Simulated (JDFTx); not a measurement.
**NbC (Niobocarbide) under changes of volume**

One of the cells (11.158 Å³/atom); the others are scaled copies at fixed shape and fractional positions:

```xyz
2
Lattice="0.0000 2.2346 2.2346 2.2346 0.0000 2.2346 2.2346 2.2346 0.0000" Properties=species:S:1:pos:R:3 pbc="T T T"
Nb    0.0000    0.0000    0.0000
C     2.2346    2.2346    2.2346
```

```yaml
Program: JDFTx 1.7.0 (patched build)
Functional: PBEsol
Potentials_or_basis: PseudoDojo-SR-PBEsol-0.4.1-standard with smoothed tails
Cutoff: 1116 eV
Density_cutoff: 8925 eV
k_mesh: 10 × 10 × 10
Occupations: fermi-dirac, width 0.05 eV
Spin: no spin polarisation
```

```csv
volume (Å³/atom),energy over the lowest point (meV/atom),pressure (GPa)
10.488,27.82,17.7
10.711,8.67,9.8
10.934,0.00,2.6
11.158,0.78,-3.8
11.381,10.05,-9.6
11.604,26.96,-14.8
11.827,?,?
```

Question: What does the run at 11.827 Å³/atom give?

Answer: Energy over the lowest point 50.75 meV/atom; pressure -19.5 GPa.

Worked out: A Birch-Murnaghan fit of order 3 (a polynomial in V^(-2/3)) to the other rows has its minimum at 11.03 Å³/atom with B0 = V·E''(V) = 320 GPa and B' = 4.2. It gives 50.74 meV/atom at 11.827 Å³/atom, against the run's 50.75, and -dE/dV = -19.4 GPa, against -19.5.

Energies are extrapolated to zero smearing.

Timing: 7 timed runs behind this (PBEsol equation of state; inputs of 2 atoms) took 34 to 40 s of wall time each (median 39 s), on one thread of Intel Xeon Platinum 8488C (Sapphire Rapids). Launch command: `jdftx -c 1 -i NbC.in -o NbC.out`. The hosts were shared with other jobs, which can slow a run.
